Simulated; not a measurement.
A relaxation computed with an electronic-structure code, from input to last step.

```yaml
crystal:
  lattice:
    - [1.5663123343, -5.257932042, 0.0]
    - [1.5663123343, 5.257932042, 0.0]
    - [0.0, 0.0, 7.289544864]
  atoms:
    - { symbol: Na, position: [0.2476597937, 0.7523402063, 0.25] }
    - { symbol: Na, position: [0.7523402063, 0.2476597937, 0.75] }
    - { symbol: Ir, position: [0.5, 0.5, 0.5] }
    - { symbol: Ir, position: [0.5, 0.5, 0.0] }
    - { symbol: O, position: [0.5713981837, 0.4286018163, 0.25] }
    - { symbol: O, position: [0.4286018163, 0.5713981837, 0.75] }
    - { symbol: O, position: [0.8871581127, 0.1128418873, 0.4434313042] }
    - { symbol: O, position: [0.1128418873, 0.8871581127, 0.5565686958] }
    - { symbol: O, position: [0.8871581127, 0.1128418873, 0.0565686958] }
    - { symbol: O, position: [0.1128418873, 0.8871581127, 0.9434313042] }
basis:
  ecutwfc: 420
kpoints:
  mp_grid: { grid: [12, 12, 6] }
hamiltonian:
  xc: pbe
scf:
  occupations: { method: gaussian, width: 0.1 }
output:
  forces: true
  stress: true
  eigenvalues: true
relax:
  adjacent_minimum: "off"
  f_tol: 0.01
  max_steps: 30
  cell: { stress_tol: 0.1, fix: [volume] }
```

```bash
dft run input.yaml --threads 2 --pin off --max-ram 5120MiB --backend cpu --events-out ev --progress --plain --runs-dir out
```

Theory: DFT PBE, scalar-relativistic, plane waves, PAW.

The volume is held at 1.03 times that of the relaxed cell.

Of 7 frames 6 are shown, positions in Å and forces in eV/Å; the SCF threshold varies from step to step. Steps run on the plane waves of an earlier cell, with a Pulay correction in the pressure. The basis is chosen afresh for the last frame, the zero of the energies, and at times for earlier ones too; energy and pressure step there, also at an unchanged geometry.

```xyz
10
Lattice="1.5663 -5.2579 0.0000 1.5663 5.2579 0.0000 0.0000 0.0000 7.2895" Properties=species:S:1:pos:R:3:forces:R:3 pbc="T T T" step=1 free_energy_over_end_meV_per_atom=2.87 pressure_GPa=-4.93
Na    1.5663    2.6536    1.8224    0.0000    0.0196    0.0000
Na    1.5663   -2.6536    5.4672    0.0000   -0.0196    0.0000
Ir    1.5663    0.0000    3.6448    0.0000    0.0000    0.0000
Ir    1.5663    0.0000    0.0000    0.0000    0.0000    0.0000
O     1.5663   -0.7508    1.8224    0.0000    0.2266    0.0000
O     1.5663    0.7508    5.4672    0.0000   -0.2266    0.0000
O     1.5663   -4.0713    3.2324    0.0000   -0.3761    0.1299
O     1.5663    4.0713    4.0571    0.0000    0.3761   -0.1299
O     1.5663   -4.0713    0.4124    0.0000   -0.3761   -0.1299
O     1.5663    4.0713    6.8772    0.0000    0.3761    0.1299
10
Lattice="1.5571 -5.3136 0.0000 1.5571 5.3136 0.0000 0.0000 0.0000 7.2558" Properties=species:S:1:pos:R:3:forces:R:3 pbc="T T T" step=2 free_energy_over_end_meV_per_atom=0.19 pressure_GPa=-2.72
Na    1.5571    2.6914    1.8140    0.0000    0.0004    0.0000
Na    1.5571   -2.6914    5.4419    0.0000   -0.0004    0.0000
Ir    1.5571    0.0000    3.6279    0.0000    0.0000    0.0000
Ir    1.5571    0.0000    0.0000    0.0000    0.0000    0.0000
O     1.5571   -0.7469    1.8140    0.0000    0.0314    0.0000
O     1.5571    0.7469    5.4419    0.0000   -0.0314    0.0000
O     1.5571   -4.1362    3.2175    0.0000   -0.0617    0.0456
O     1.5571    4.1362    4.0383    0.0000    0.0617   -0.0456
O     1.5571   -4.1362    0.4104    0.0000   -0.0617   -0.0456
O     1.5571    4.1362    6.8454    0.0000    0.0617    0.0456
10
Lattice="1.5596 -5.3056 0.0000 1.5596 5.3056 0.0000 0.0000 0.0000 7.2550" Properties=species:S:1:pos:R:3:forces:R:3 pbc="T T T" step=3 free_energy_over_end_meV_per_atom=0.09 pressure_GPa=-2.43
Na    1.5596    2.6856    1.8138    0.0000    0.0067    0.0000
Na    1.5596   -2.6856    5.4413    0.0000   -0.0067    0.0000
Ir    1.5596    0.0000    3.6275    0.0000    0.0000    0.0000
Ir    1.5596    0.0000    0.0000    0.0000    0.0000    0.0000
O     1.5596   -0.7436    1.8138    0.0000    0.0116    0.0000
O     1.5596    0.7436    5.4413    0.0000   -0.0116    0.0000
O     1.5596   -4.1329    3.2230    0.0000    0.0181   -0.0008
O     1.5596    4.1329    4.0320    0.0000   -0.0181    0.0008
O     1.5596   -4.1329    0.4045    0.0000    0.0181    0.0008
O     1.5596    4.1329    6.8505    0.0000   -0.0181   -0.0008
10
Lattice="1.5588 -5.3061 0.0000 1.5588 5.3061 0.0000 0.0000 0.0000 7.2583" Properties=species:S:1:pos:R:3:forces:R:3 pbc="T T T" step=4 free_energy_over_end_meV_per_atom=0.08 pressure_GPa=-2.44
Na    1.5588    2.6882    1.8146    0.0000    0.0018    0.0000
Na    1.5588   -2.6882    5.4437    0.0000   -0.0018    0.0000
Ir    1.5588    0.0000    3.6292    0.0000    0.0000    0.0000
Ir    1.5588    0.0000    0.0000    0.0000    0.0000    0.0000
O     1.5588   -0.7413    1.8146    0.0000    0.0085    0.0000
O     1.5588    0.7413    5.4437    0.0000   -0.0085    0.0000
O     1.5588   -4.1318    3.2254    0.0000    0.0071    0.0014
O     1.5588    4.1318    4.0329    0.0000   -0.0071   -0.0014
O     1.5588   -4.1318    0.4038    0.0000    0.0071   -0.0014
O     1.5588    4.1318    6.8546    0.0000   -0.0071    0.0014
10
Lattice="1.5588 -5.3061 0.0000 1.5588 5.3061 0.0000 0.0000 0.0000 7.2583" Properties=species:S:1:pos:R:3:forces:R:3 pbc="T T T" step=5 free_energy_over_end_meV_per_atom=0.00 pressure_GPa=-2.43
Na    1.5588    2.6882    1.8146    0.0000    0.0018    0.0000
Na    1.5588   -2.6882    5.4437    0.0000   -0.0018    0.0000
Ir    1.5588    0.0000    3.6292    0.0000    0.0000    0.0000
Ir    1.5588    0.0000    0.0000    0.0000    0.0000    0.0000
O     1.5588   -0.7413    1.8146    0.0000    0.0087    0.0000
O     1.5588    0.7413    5.4437    0.0000   -0.0087    0.0000
O     1.5588   -4.1318    3.2254    0.0000    0.0071    0.0013
O     1.5588    4.1318    4.0329    0.0000   -0.0071   -0.0013
O     1.5588   -4.1318    0.4038    0.0000    0.0071   -0.0013
O     1.5588    4.1318    6.8546    0.0000   -0.0071    0.0013
10
Lattice="1.5583 -5.3092 0.0000 1.5583 5.3092 0.0000 0.0000 0.0000 7.2561" Properties=species:S:1:pos:R:3:forces:R:3 pbc="T T T" step=7 free_energy_over_end_meV_per_atom=0.00 pressure_GPa=-2.37
Na    1.5583    2.6912    1.8140    0.0000   -0.0003    0.0000
Na    1.5583   -2.6912    5.4420    0.0000    0.0003    0.0000
Ir    1.5583    0.0000    3.6280    0.0000    0.0000    0.0000
Ir    1.5583    0.0000    0.0000    0.0000    0.0000    0.0000
O     1.5583   -0.7393    1.8140    0.0000   -0.0045    0.0000
O     1.5583    0.7393    5.4420    0.0000    0.0045    0.0000
O     1.5583   -4.1335    3.2255    0.0000    0.0001    0.0004
O     1.5583    4.1335    4.0306    0.0000   -0.0001   -0.0004
O     1.5583   -4.1335    0.4025    0.0000    0.0001   -0.0004
O     1.5583    4.1335    6.8535    0.0000   -0.0001    0.0004
```

Time: 3.3 min on 2 threads of Arm Neoverse V1, with other jobs on the host, peak memory 1 GiB.

Spin–orbit coupling is left out, which can shift energies with elements as heavy as these. Spin polarisation was left out, and a magnetic state may lie lower.